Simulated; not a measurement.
# FeCo3: convergence and cost

One table from this session's results is given with a row withheld; the runs are named, their logs left out.

Method: DFT PBE, scalar-relativistic, plane waves, PAW.

1 further run of the same task is left out (set aside as unsound or not needed).

## The starting structure

It takes space group Pm-3m (No. 221, cubic). Conventional cell: a = 3.536 Å, b = 3.536 Å, c = 3.536 Å, α = 90.00°, β = 90.00°, γ = 90.00°. Fe (site symmetry m-3m) has 12 Co at 2.50 Å as nearest neighbours. Co (site symmetry 4/mmm) has 4 Fe at 2.50 Å and 8 Co at 2.50 Å as nearest neighbours.

Coordinates:

```cif
data_structure
_symmetry_space_group_name_H-M 'Pm-3m'
_symmetry_Int_Tables_number 221
_cell_length_a 3.5357
_cell_length_b 3.5357
_cell_length_c 3.5357
_cell_angle_alpha 90.000
_cell_angle_beta 90.000
_cell_angle_gamma 90.000
_cell_volume 44.20
loop_
_atom_site_label
_atom_site_type_symbol
_atom_site_symmetry_multiplicity
_atom_site_Wyckoff_symbol
_atom_site_fract_x
_atom_site_fract_y
_atom_site_fract_z
_atom_site_occupancy
Fe1 Fe 1 a 0.00000 0.00000 0.00000 1
Co1 Co 3 c 0.50000 0.50000 0.00000 1
```

The structure comes from the Materials Project (structure only); it is used as listed.

## The base input

The input, input.yaml:

```yaml
crystal:
  lattice:
    - [3.53570262, 0.0, 0.0]
    - [0.0, 3.53570262, 0.0]
    - [0.0, 0.0, 3.53570262]
  atoms:
    - { symbol: Fe, position: [0.0, 0.0, 0.0], spin: 2.92 }
    - { symbol: Co, position: [0.5, 0.5, 0.0], spin: 1.9 }
    - { symbol: Co, position: [0.5, 0.0, 0.5], spin: 1.9 }
    - { symbol: Co, position: [0.0, 0.5, 0.5], spin: 1.9 }
basis:
  ecutwfc: 420
kpoints:
  mp_grid: { grid: [12, 12, 12] }
hamiltonian:
  xc: pbe
scf:
  occupations: { method: gaussian, width: 0.1 }
output:
  forces: true
  stress: true
  eigenvalues: true
  populations: true
  write_density: true
  write_potential: true
  elf: true
  volumetric_format: npy
magnetization:
  spin_polarized: true
```

It was run beforehand and gave: -4964.7224 eV/atom at zero smearing, pressure 1.57 GPa, largest force 0.000 eV/Å, no gap on the mesh, site moments Fe +2.61, Co +1.68 (×3) μB, in 14 SCF cycles and 29 s.

The first run:

The input, input.yaml:

```yaml
crystal:
  lattice:
    - [3.53570262, 0.0, 0.0]
    - [0.0, 3.53570262, 0.0]
    - [0.0, 0.0, 3.53570262]
  atoms:
    - { symbol: Fe, position: [0.0, 0.0, 0.0], spin: 2.88 }
    - { symbol: Co, position: [0.5, 0.5, 0.0], spin: 1.85 }
    - { symbol: Co, position: [0.5, 0.0, 0.5], spin: 1.85 }
    - { symbol: Co, position: [0.0, 0.5, 0.5], spin: 1.85 }
basis:
  ecutwfc: 150
kpoints:
  mp_grid: { grid: [12, 12, 12] }
hamiltonian:
  xc: pbe
scf:
  occupations: { method: gaussian, width: 0.1 }
output:
  forces: true
  stress: true
  eigenvalues: true
  populations: true
magnetization:
  spin_polarized: true
```

The run is started by

```bash
$ dft run input.yaml --threads 1 --pin off --max-ram 2560MiB --backend cpu --events-out ev --progress --plain --runs-dir out
```

Among the steps run: Plane-wave cutoff set to 150 eV; Plane-wave cutoff set to 200 eV; Plane-wave cutoff set to 250 eV; Plane-wave cutoff: 300 eV; Plane-wave cutoff: 350 eV; Plane-wave cutoff set to 380 eV; Plane-wave cutoff set to 460 eV; Plane-wave cutoff: 520 eV; Plane-wave cutoff set to 600 eV; Plane-wave cutoff: 700 eV; Plane-wave cutoff: 850 eV.

One of the session's tables, all rows but one given; the rest of the session is left out.

It belongs to the step «What the plane-wave cutoff changes». 

```
cutoff (eV)  ΔE (meV/atom)  pressure (GPa)  cell moment (μB)
        150          96621          -35.46              0.00
        200          20591          -51.11              7.59
        250           3970           25.93              7.47
        300            512            6.02              7.35
        350           46.0            1.37              7.41
        380           10.6            1.49              7.41
        420           4.26            1.57              7.41
        460           2.89            1.56              7.42
        520              ?               ?                 ?
        600           0.57            1.53              7.42
        700           0.17            1.53              7.42
        850           0.00            1.53              7.42
```

Estimate the missing values for cutoff (eV) = 520.

Worked estimate for «ΔE (meV/atom)». A straight line through the neighbours (460, 2.89) and (600, 0.57) gives 2.89 + (0.57 − 2.89) × (520 − 460) / (600 − 460) = 1.90; a parabola fitted to 4 rows on both sides gives 1.64.

As computed: ΔE (meV/atom): 1.19; pressure (GPa): 1.54; cell moment (μB): 7.42. In «ΔE (meV/atom)» the line misses by +0.71 and the parabola by +0.45.

To keep in mind: Warnings in the runs' records: cutoff below recommended, seeded moment not kept.

Timing: 12 of the runs behind this (PBE single point; inputs of 4 atoms) took 13 to 74 s of wall time each (median 31 s), on one thread of Arm Neoverse V2 or Intel Xeon Platinum 8259CL (Skylake/Cascade Lake). The hosts were shared, and the program was a development build.
